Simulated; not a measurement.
YTl (Pm-3m) under several functionals

Plane-wave DFT with scalar-relativistic PAW potentials. The same structure was relaxed (cell and atoms, symmetry kept) in separate runs at each level. No spin polarisation.

```csv
level,cutoff (eV),k mesh,V (Å³/atom),a (Å),B0 (GPa)
LDA,420,12×12×12,25.154,3.692,–
PBEsol,420,12×12×12,26.069,3.736,–
r2SCAN,500,12×12×12,27.046,3.782,–
PBE,420,12×12×12,27.492,3.803,54
```

Problem. Where does PBE+D3(BJ) (420 eV, k mesh 12×12×12) fall?

Solution. V (Å³/atom) 26.364, a (Å) 3.750. Its volume is between those of PBEsol and r2SCAN. The usual order of volumes, LDA < PBEsol < PBE, holds here (25.154, 26.069, 27.492 Å³/atom). As a rule LDA overbinds; PBEsol, built on the gradient expansion of slowly varying densities, lies between LDA and PBE; PBE's stronger gradient term for exchange weakens bonds. Adding D3 to PBE changes the volume by -4.1 %; the term is attractive, so it pulls cells in. In metals the pairwise form ignores screening by the conduction electrons, so it can pull in too far. r2SCAN lies 1.6 % under PBE in volume.

Spin–orbit coupling is left out, which can shift energies with elements as heavy as these.

Time and hardware: 12 of the runs behind this (inputs of 2 atoms) needed 3.7 to 44 s of wall time each (median 4.2 s), on one thread of Arm Neoverse V1. For example: PBE single point (7 runs), 3.7 to 4.5 s each; r2SCAN cell relaxation, 44 s. Each time covers all that its run computed. The hosts were shared, so the times are rough. The program was a development build.
